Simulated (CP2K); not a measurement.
**HgTe in CP2K: convergence with eps eigval**

Input of the first run (eps eigval 1.0E-2); the others differ in this setting and in those tied to it:

hgte_converge.inp

```
&GLOBAL
  PROJECT hgte_converge
  RUN_TYPE ENERGY_FORCE
  PRINT_LEVEL LOW
&END GLOBAL
&FORCE_EVAL
  METHOD QS
  STRESS_TENSOR ANALYTICAL
  &DFT
    BASIS_SET_FILE_NAME BASIS_MOLOPT_UZH
    POTENTIAL_FILE_NAME POTENTIAL_UZH
    &MGRID
      CUTOFF 450
      REL_CUTOFF 60
      NGRIDS 5
    &END MGRID
    &QS
      METHOD GPW
      EPS_DEFAULT 1.0E-9
    &END QS
    &KPOINTS
      SCHEME MONKHORST-PACK 7 7 5
      GAMMA_CENTERED T
      SYMMETRY T
      SYMMETRY_BACKEND SPGLIB
    &END KPOINTS
    &SCF
      SCF_GUESS ATOMIC
      EPS_SCF 1.0E-6
      MAX_SCF 100
      ADDED_MOS 10
      CHOLESKY OFF
      EPS_EIGVAL 1.0E-2
      &DIAGONALIZATION ON
        ALGORITHM STANDARD
      &END DIAGONALIZATION
      &MIXING ON
        METHOD BROYDEN_MIXING
        ALPHA 0.4
        BETA 1.5
        NBUFFER 8
      &END MIXING
      &SMEAR ON
        METHOD FERMI_DIRAC
        ELECTRONIC_TEMPERATURE [K] 580.226
      &END SMEAR
    &END SCF
    &XC
      &XC_FUNCTIONAL
        &GGA_X_PBE
        &END GGA_X_PBE
        &GGA_C_PBE
        &END GGA_C_PBE
      &END XC_FUNCTIONAL
    &END XC
    &PRINT
      &KPOINTS ON
      &END KPOINTS
      &MULLIKEN ON
      &END MULLIKEN
      &MO ON
        ENERGIES T
        OCCUPATION_NUMBERS T
        &EACH
          QS_SCF 0
        &END EACH
        ADD_LAST NUMERIC
      &END MO
    &END PRINT
  &END DFT
  &SUBSYS
    &CELL
      A 4.5807373659 0.0000000000 0.0000000000
      B -3.5190045688 2.9325350228 0.0000000000
      C -0.5308663985 -1.4662675114 4.3071330682
      PERIODIC XYZ
    &END CELL
    &COORD
      SCALED
      Hg  0.7553630000 0.2567840000 0.5039120000
      Te  0.0034750000 0.0044890000 0.0015160000
    &END COORD
    &KIND Hg
      BASIS_SET DZVP-MOLOPT-PBE-GTH-q12
      POTENTIAL GTH-PBE-q12
    &END KIND
    &KIND Te
      BASIS_SET DZVP-MOLOPT-PBE-GTH-q6
      POTENTIAL GTH-PBE-q6
    &END KIND
    &PRINT
      &ATOMIC_COORDINATES ON
      &END ATOMIC_COORDINATES
      &CELL ON
      &END CELL
    &END PRINT
  &END SUBSYS
  &PRINT
    &FORCES ON
    &END FORCES
    &STRESS_TENSOR ON
    &END STRESS_TENSOR
  &END PRINT
&END FORCE_EVAL
```

Potentials or basis: POTENTIAL_UZH Hg GTH-PBE-q12, Te GTH-PBE-q6; DZVP-MOLOPT-PBE-GTH basis.

Command:

```bash
$ OMP_NUM_THREADS=1 cp2k.psmp -i hgte_converge.inp -o hgte_converge.out
```

The cell isn't the ideal one: atoms moved at random, drawn with an rms of 0.02 Å.

The cell comes from a database or a generator and needn't be the stable form of this composition.

Hardware: 1 thread of Arm Neoverse V2, on a shared host.

| eps eigval | energy less the tightest run, at zero smearing (meV/atom) | pressure (GPa) | SCF cycles | CPU time (s) | peak memory (GiB) |
| --- | --- | --- | --- | --- | --- |
| 1.0E-2 | 10.10 | 0.30 | 14 | 21 | 0.31 |
| 1.0E-3 | 0.14 | 0.41 | 14 | 20 | 0.31 |
| 1.0E-4 | 0.00 | 0.41 | 14 | 20 | 0.31 |
| 1.0E-5 | 0.00 | 0.41 | 14 | 20 | 0.31 |
| 1.0E-6 | 0.00 | 0.41 | 14 | 20 | 0.31 |
| 1.0E-8 | 0.00 | 0.41 | 14 | 20 | 0.31 |

Against the tightest run, the energy stays within 1 meV/atom from 1.0E-3 on; the pressure stays within 0.1 GPa from 1.0E-3 on. The tightest run that finished is the yardstick and may itself not be fully converged.

Caveat, for the tightest run too: the basis of atomic orbitals isn't converged, which shifts pressures, moduli and gaps. The run has no spin-orbit coupling, so splittings on Hg, Te are missing.
